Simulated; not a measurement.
# LiYb2Cl5, one structure, two calculations

Cell: a computed structure from the Materials Project (it need not be an observed phase).

Space group C2/c (No. 15); a = 15.1622, b = 6.4864, c = 7.0744 Å, β = 95.45°.

| site | Wyckoff | site symmetry | x | y | z |
| --- | --- | --- | --- | --- | --- |
| Li | 4d | -1 | 0.2500 | 0.7500 | 0.0000 |
| Yb | 8f | 1 | 0.3970 | 0.7278 | 0.4308 |
| Cl7 | 8f | 1 | 0.4094 | 0.1176 | 0.5765 |
| Cl8 | 4e | 2 | 0.5000 | 0.5643 | 0.7500 |
| Cl10 | 8f | 1 | 0.7813 | 0.0732 | 0.6823 |

One atom of each set is listed; the run and its k-mesh use a cell of 16 atoms with edges of 8.25, 8.25, 7.07 Å.

First run. Level of theory: DFT, PBE, plane waves and PAW, scalar-relativistic, 420 eV cutoff, Γ-centred 5×5×4 k-points, Fermi–Dirac smearing 0.02 eV.

```csv
site,V_zz (10²¹ V/m²),η
Li,-0.051,0.77
Yb,-8.24,0.93
Cl7,-3.12,0.84
Cl8,3.01,0.61
Cl10,-2.95,0.26
```

Second run. The same atoms and settings, except that the functional is r2SCAN and the cutoff is 500 eV.

**Question.** Given the first result, estimate the second.

**Answer.** 

```json
{"site": "Li", "V_zz": "-0.051", "η": "0.62", "change of V_zz": "0.00"}
{"site": "Yb", "V_zz": "-8.48", "η": "0.94", "change of V_zz": "-0.24"}
{"site": "Cl7", "V_zz": "-2.69", "η": "0.86", "change of V_zz": "+0.43"}
{"site": "Cl8", "V_zz": "2.91", "η": "0.67", "change of V_zz": "-0.10"}
{"site": "Cl10", "V_zz": "-2.82", "η": "0.24", "change of V_zz": "+0.13"}
```

The largest change of V_zz is on Cl7, from -3.12 to -2.69. In per cent, |V_zz| changes by +3 on Yb, -14 to -3 on Cl (all sites that start above 0.5).

Without spin–orbit coupling the gradients at and beside Yb can be off by some per cent, at some sites by more. With these PAW files V_zz is typically within 2 to 3 % of all-electron values, but misses above 10 % occur on Li.

Time and hardware: of two timed runs behind this (inputs of 16 atoms), the shorter took 3.7 min of wall time and the longer 7.8 min, on one thread of Arm Neoverse N1. Launch command: `dft run input.yaml --threads 1 --pin off --max-ram 2560MiB --backend cpu --events-out ev --progress --plain --runs-dir out`. The hosts were shared with other jobs. The program was a development build.
